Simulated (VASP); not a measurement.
Wanted: the native input for a VASP 6.6.1 run.

* Task: single point
* Functional: PBEsol
* Potentials or basis: VASP PAW PBE potentials, release 64 (Ta_pv, N)
* Cutoff: 520 eV
* k mesh: 8 × 8 × 5
* Occupations: gaussian, width 0.05 eV
* Spin: collinear spin, antiferromagnetic start
* Starting moments: [0.5, -0.5, 0.0, 0.0] μB
* Hubbard terms: Ta d U = 2 eV
* Further INCAR settings: ALGO = Normal; EDIFF = 1e-07; NBANDS = 28

The structure of TaN lies in POSCAR:

```
TaN
1.0
    3.0480018400      0.0000000000      0.0000000000
   -1.5240009200      2.6396470300      0.0000000000
    0.0000000000      0.0000000000      4.9179997800
Ta N
2 2
Direct
    0.0000000000      0.0000000000      0.0000000000
    0.0000000000      0.0000000000      0.5000000000
    0.3333333333      0.6666666667      0.2500000000
    0.6666666667      0.3333333333      0.7500000000
```

These files were run (other wordings do the same):

INCAR

```
PREC = Accurate ; ENCUT = 520
EDIFF = 1E-7 ; ISMEAR = 0
SIGMA = 0.05 ; LREAL = False
LASPH = True ; NELM = 100
ALGO = Normal ; ISIF = 2
LWAVE = False ; LCHARG = False
ISPIN = 2 ; MAGMOM = 0.5 -0.5 0 0
LORBIT = 11 ; LMAXMIX = 4
LDAU = True ; LDAUTYPE = 2
LDAUL = 2 -1 ; LDAUU = 2 0
LDAUJ = 0 0 ; LDAUPRINT = 1
GGA = PS ; NBANDS = 28
```

KPOINTS

```
Automatic mesh
0
Gamma
  8 8 5
```

Potentials or basis: VASP PAW PBE potentials, release 64 (Ta_pv, N).

The run is started by

```sh
$ cat potpaw_PBE.64/Ta_pv/POTCAR potpaw_PBE.64/N/POTCAR > POTCAR
$ mpirun -np 1 vasp_std > vasp.out
```

Results of the run:

```yaml
Pressure: 57.2 GPa
Band_gap_on_the_k_mesh: none (metal or under the smearing width)
Net_moment: 0.00 μB per cell
Valence_electrons_inside_the_program's_atomic_spheres: Ta 9.31; N 3.82
```

Caveat: the pressure on the cell as given is tens of GPa; the PAW data sets were made with another functional, which shifts forces and pressure a little.

It took 33 s on 1 thread of Intel(R) Xeon(R) Platinum 8559C (Emerald Rapids) (shared host), peak memory 0.2 GiB.
